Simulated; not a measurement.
Runs of the program on PbO (Litharge). It takes space group P4/nmm (No. 129, tetragonal). The conventional cell has a = 3.990 Å, b = 3.990 Å, c = 5.010 Å, α = 90.00°, β = 90.00°, γ = 90.00°. Pb (site symmetry 4mm) has 4 O at 2.33 Å as nearest neighbours. O (site symmetry -4m2) has 4 Pb at 2.33 Å as nearest neighbours.

```tsv
task	level	cell	k mesh	smearing	points for each segment of the path	atoms under strain	gap on the mesh (eV)	pressure (GPa)	largest force (eV/Å)
single point	PBE	as given	7 × 7 × 6	gaussian 0.05 eV	-	-	1.41	3.0	0.01
band structure	LDA	as given	7 × 7 × 6	fermi-dirac 0.05 eV	14	-	1.39	-3.6	0.60
single point	PBE	as given	7 × 7 × 6	gaussian 0.012 eV	-	-	1.41	3.0	0.01
Born charges and dielectric tensor	PBEsol	as given	7 × 7 × 6	fixed	-	-	(b)	-	-
single point	LDA	as given	7 × 7 × 6	gaussian 0.05 eV	-	-	1.39	-3.6	0.60
relaxation of cell and atoms	PBEsol+D4	relaxed	7 × 7 × 6	fermi-dirac 0.05 eV	-	-	1.28	0.0	-
band structure	RPBE	as given	7 × 7 × 6	fermi-dirac 0.05 eV	14	-	1.46	5.6	(a)
elastic constants	PBE	as given	5 × 5 × 5	fixed	-	relaxed	1.62	3.0	-
```

Alike in all rows: potentials or basis built-in PAW; no spin polarisation; cutoff (eV) 420.

**Question.** Estimate the missing entries.

**Answer.** (a) 0.15; (b) 1.36.

Caveats: spin-orbit coupling is left out, which as a rule narrows the gap of such compounds by several tenths of an eV; odd divisions of the mesh miss points on the zone boundary, where band edges often lie, so the gap on the mesh can be too wide (some runs); the PAW data sets come from PBE, with cores solved anew for the run's functional, which leaves a small shift of forces and pressure (some runs); the k mesh misses the band edges, so the gap on the mesh is wider than the one along the path (some runs); the plane-wave basis is chosen anew once the cell has moved, so the energies of steps on either side of that aren't comparable (some runs); the cell is more than 3 GPa from zero pressure, which shifts response properties (some runs).

A k mesh can miss the band edges, and the runs leave out spin-orbit coupling on Pb.

Timing: 8 timed runs behind this (inputs of 4 atoms) took 4 s to 1.8 min of wall time each (median 19 s), on 2 threads of Intel Xeon at 2.5 GHz (Skylake/Cascade Lake). Among them: LDA single point, 4.3 s; PBE single point (2 runs), 4 to 4.9 s each; LDA band structure, 13 s; RPBE band structure, 26 s; PBEsol+D4 cell relaxation, 42 s; PBE elastic-constant run, 92 s. Launch command: `dft run input.yaml --threads 2 --pin off --max-ram 5632MiB --backend cpu --events-out ev --progress --plain --runs-dir out`. The times give a sense of scale, and aren't a controlled comparison. The hosts were shared with other jobs. The program was a development build.
